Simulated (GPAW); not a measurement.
The system is AgI.

```
I Ag
1.0
     0.00000    3.23650    3.23650
     3.23650    0.00000    3.23650
     3.23650    3.23650    0.00000
I Ag
1 1
Direct
  0.75000 0.75000 0.75000
  0.00000 0.00000 0.00000
```

Measurements of this composition are mostly on another form, of space group No. 229.

Base run:

| Quantity | Value |
| --- | --- |
| Program | GPAW 26.7.0 |
| Functional | PBE |
| Potentials or basis | GPAW PAW data sets (gpaw-data 1.2.1) |
| Cutoff | 600 eV |
| Basis | pw |
| k mesh | 7 × 7 × 7 |
| Occupations | fermi-dirac, width 0.05 eV |
| Spin | no spin polarisation |
| Hubbard terms | Ag d U = 4 eV |

Its results: band gap on the k mesh 1.86 eV, direct; pressure 3.4 GPa.

The run is repeated on the same cell with these changes: hubbard terms from Ag d U = 4 eV to Ag d U = 5 eV. What comes out?

Band gap on the k mesh 1.97 eV, direct; pressure 3.6 GPa.

Caveats: spin-orbit coupling is left out, which moves the levels of the heavy elements.

Of two timed runs behind this (inputs of 2 atoms), the shorter needed 60 s of wall time and the longer 62 s, on one thread of Arm Neoverse V1. The hosts were shared with other jobs, which can slow a run.
